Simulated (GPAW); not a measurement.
The system is FeSi2 (Linzhiite).

```
Fe Si
1.0
     2.68400    0.00000    0.00000
     0.00000    2.68400    0.00000
     0.00000    0.00000    5.12800
Fe Si
1 2
Cartesian
  0.0000 0.0000 0.0000
  1.3420 1.3420 3.7434
  1.3420 1.3420 1.3846
```

* Program: GPAW 26.7.0
* Task: relaxation of cell and atoms
* Functional: PBEsol
* Dispersion: D4
* Potentials or basis: PAW data sets generated in the run's folder for this functional
* Cutoff: 600 eV
* Basis: pw
* k mesh: 7 × 7 × 4
* Occupations: fermi-dirac, width 0.05 eV
* Spin: collinear spin, ferromagnetic start
* Starting moments: [3.0, 0.0, 0.0] μB

At the start: pressure -2.3 GPa; volume 12.31 Å³/atom.

Q: How do energy, volume and symmetry change on relaxing?

A: Over 5 steps the energy falls by 3.2 meV/atom and the volume is 12.15 Å³/atom (-1.3 %); space group P4/mmm (No. 123, to 0.05 Å); moment 0.12 μB per cell.

The path:
```
step  energy change (eV)  largest force (eV/Å)  pressure (GPa)  volume (Å³)
   1              0.0000                0.3946           -2.29        36.94
   2             -0.0051                0.2265           -2.02        36.85
   3             -0.0090                0.0806           -1.01        36.61
   4             -0.0093                0.0567           -0.70        36.56
   5             -0.0096                0.0003            0.01        36.45
```

Final structure:
```
Fe Si
1.0
     2.67566    0.00000    0.00000
     0.00000    2.67566    0.00000
     0.00000    0.00000    5.09080
Fe Si
1 2
Cartesian
  0.0000 0.0000 0.0000
  1.3378 1.3378 3.7028
  1.3378 1.3378 1.3880
```

Caveat: each step starts from the last one's moments, so a moment once lost doesn't come back; the real-space grid changes only in steps as the cell moves; pairwise dispersion overbinds metals, which lowers pressure and volume.

The PBEsol+D4 cell relaxation behind this (3 atoms in its input) needed 2.6 min of wall time on one thread of Arm Neoverse V1. The host was shared with other jobs, which can slow a run.
